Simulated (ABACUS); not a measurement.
CsH:

```xyz
2
Lattice="3.8184 0.0000 0.0000 0.0000 3.8184 0.0000 0.0000 0.0000 3.8184" Properties=species:S:1:pos:R:3 pbc="T T T"
Cs    0.0000    0.0000    0.0000
H     1.9092    1.9092    1.9092
```

The cell comes from a database or a generator and needn't be the stable form of this composition.

```yaml
Program: ABACUS 3.10.1
Task: single point
Functional: PBE
Potentials_or_basis: PseudoDojo NC SR 0.4.1 PBE standard
Cutoff: 1361 eV
Density_cutoff: 5442 eV
Basis: DZP LCAO (the cutoffs set its grid)
k_mesh: 7 × 7 × 7
Occupations: fermi-dirac, width 0.05 eV
Spin: no spin polarisation
```

On this cell: pressure 0.6 GPa; largest force zero by symmetry; band gap on the k mesh 3.07 eV, indirect (least direct gap 3.13 eV).

The same run follows on a disturbed copy (atoms moved at random, drawn with an rms of 0.05 Å):

```xyz
2
Lattice="3.8184 0.0000 0.0000 0.0000 3.8184 0.0000 0.0000 0.0000 3.8184" Properties=species:S:1:pos:R:3 pbc="T T T"
Cs   -0.0630   -0.0007   -0.0182
H     1.9216    1.8842    1.9297
```

Q: What does the disturbed cell give?

A: The energy moves by +0.8 meV/atom; pressure 0.6 GPa; largest force 0.039 eV/Å; band gap on the k mesh 3.07 eV, indirect (least direct gap 3.13 eV).

Forces on the atoms (eV/Å):
```
Cs   0.033 -0.011  0.017
H   -0.033  0.011 -0.017
```

Caveats: the atomic orbitals were generated for these runs and aren't a published set; spin-orbit coupling is left out, which moves the levels of the heavy elements; an odd mesh through Γ misses points on the zone boundary, where band edges often lie; the basis of atomic orbitals isn't converged, which shifts pressures, moduli and gaps.

Of two timed runs behind this (PBE single point; inputs of 2 atoms), the shorter took 3 s of wall time and the longer 3.8 s, on 4 MPI ranks of Intel Xeon 6975P-C (Granite Rapids). Launch command: `OMP_NUM_THREADS=1 mpirun -np 4 abacus > log`. The hosts were shared with other jobs, which can slow a run.
